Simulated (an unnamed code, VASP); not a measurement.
## Li2Se in VASP and in the unnamed code

INCAR

```
SYSTEM = Li2Se
PREC = Accurate
ENCUT = 630
EDIFF = 1E-7
ISMEAR = -1
SIGMA = 0.05
LREAL = .False.
LASPH = .True.
NELM = 60
ALGO = Normal
ISIF = 3
LWAVE = .False.
LCHARG = .False.
GGA = PE
IBRION = 2
NSW = 40
EDIFFG = -0.02
```

The input KPOINTS:

```
Automatic mesh
0
Gamma
  8 8 8
  0 0 0
```

POSCAR

```
Li2Se
1.0
    0.0000000000      3.0025000000      3.0025000000
    3.0025000000      0.0000000000      3.0025000000
    3.0025000000      3.0025000000      0.0000000000
Se Li
1 2
Direct
    0.0000000000      0.0000000000      0.0000000000
    0.7500000000      0.7500000000      0.7500000000
    0.2500000000      0.2500000000      0.2500000000
```

File input.yaml:

```yaml
crystal:
  lattice:
    - [0.0, 3.0025, 3.0025]
    - [3.0025, 0.0, 3.0025]
    - [3.0025, 3.0025, 0.0]
  atoms:
    - { symbol: Se, position: [0.0, 0.0, 0.0] }
    - { symbol: Li, position: [0.75, 0.75, 0.75] }
    - { symbol: Li, position: [0.25, 0.25, 0.25] }
hamiltonian:
  xc: pbe
  pseudopotentials: { kind: paw }
kpoints:
  mp_grid: { grid: [8, 8, 8] }
scf:
  occupations: { method: fermi_dirac, width: 0.05 }
output:
  forces: true
  stress: true
  eigenvalues: true
  write_density: true
  write_potential: true
  elf: true
  volumetric_format: npy
relax:
  f_tol: 0.01
  max_steps: 40
  cell: { stress_tol: 0.05 }
```

Alike in both runs: task relaxation of cell and atoms; functional PBE; k mesh 8 × 8 × 8; occupations fermi-dirac, width 0.05 eV; no spin polarisation.

|  | VASP | unnamed code |
| --- | --- | --- |
| version | VASP 6.6.1 | unnamed code |
| potentials or method | VASP PAW PBE potentials, release 64 (Se_GW, Li_GW) | unnamed-code PAW |
| plane-wave cutoff (eV) | 630 | 420 |
| valence electrons in the cell | 8 | 22 |

```tsv
	VASP	unnamed code	unnamed code less VASP
gap on the k mesh at the Fermi level, each at its own relaxed structure (eV)	2.97	2.98	+0.007
relaxed volume (Å³/atom)	18.05	18.05	0.000
relaxed cell length with the largest relative difference (Å)	4.246	4.246	0.0000
```

The two sets of potentials don't hold the same shells in valence.

Caveats: the relaxation stopped at its first step, so nothing moved (VASP); the plane-wave basis is chosen anew once the cell has moved, so the energies of steps on either side of that aren't comparable (unnamed code). A hybrid or GW would open this gap; PBE tends to underestimate it. A k mesh can miss the band edges.

Time and hardware:

|  | VASP | unnamed code |
| --- | --- | --- |
| wall time | not given | 1.8 s |
| run on | 1 core | 2 threads |
| processor | Intel Xeon Platinum 8175M (Skylake/Cascade Lake) | Arm Neoverse V2 |
| launch command | `mpirun -np 1 vasp_std > vasp.out` | `dft run input.yaml --threads 2 --pin off --max-ram 5632MiB --backend cpu --events-out ev --progress --plain --runs-dir out` |

Each run was timed once on a host shared with other jobs, which can slow it. The unnamed code's time covers its whole relaxation, of 2 steps. The unnamed code was a development build. These times show the scale of the cost.
